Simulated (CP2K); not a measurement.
Crystal: EuS.

```
Eu S
1.0
     4.21224    0.00000    0.00000
     2.10612    3.64790    0.00000
     2.10612    1.21597    3.43928
Eu S
1 1
Direct
  0.00000 0.00000 0.00000
  0.50000 0.50000 0.50000
```

Program: CP2K 2026.2. Alike in all runs: task band structure; spin collinear, ferromagnetic start; cell as given; k mesh 8 × 8 × 8.

Problem. Order these runs on this cell by their pressure, lowest first.
A. level PBEsol; potentials or basis GTH_POTENTIALS Eu GTH-PBE-q17; POTENTIAL_UZH S GTH-PBE-q6; DZVP-MOLOPT-SR-GTH, DZVP-MOLOPT-PBE-GTH basis; smearing fermi-dirac 0.01 eV; EPS_DEFAULT 1.0E-9; NGRIDS 4; points a segment of the path (NPOINTS) 10; bands added on the path 6; CUTOFF of the grids 450 Ry
B. level LDA; potentials or basis GTH_POTENTIALS Eu GTH-PADE-q17, S GTH-PADE-q6; DZVP-MOLOPT-SR-GTH, DZVP-MOLOPT-PBE-GTH basis; smearing fermi-dirac 0.01 eV; EPS_DEFAULT 1.0E-10; NGRIDS 5; points a segment of the path (NPOINTS) 6; bands added on the path 2; CUTOFF of the grids 450 Ry
C. level r2SCAN; potentials or basis POTENTIAL_UZH Eu GTH-SCAN-q17, S GTH-SCAN-q6; DZVP-MOLOPT-SR-GTH, DZVP-MOLOPT-SCAN-GTH basis; smearing fermi-dirac 0.0259 eV; EPS_DEFAULT 1.0E-9; NGRIDS 5; points a segment of the path (NPOINTS) 6; bands added on the path 2; CUTOFF of the grids 675 Ry

Solution. B (-4.0 GPa), A (-1.4 GPa), C (0.5 GPa).

Caveats: the basis of atomic orbitals isn't converged, which shifts pressures, moduli and gaps; a cell with one magnetic atom can't hold antiferromagnetic order, which such compounds often take; the potentials were made for another functional, which shifts forces and pressure (some runs).

Wall time of the runs with 2 atoms in the input: PBEsol band structure, 3.6 min; LDA band structure, 3.9 min; r2SCAN band structure, 7.3 min. They ran on 4 threads of AMD EPYC 7R43 (Zen 3). Launch command: `OMP_NUM_THREADS=4 cp2k.psmp -i eus_bands.inp -o eus_bands.out`. Each time covers all that its run computed. The hosts were shared with other jobs.
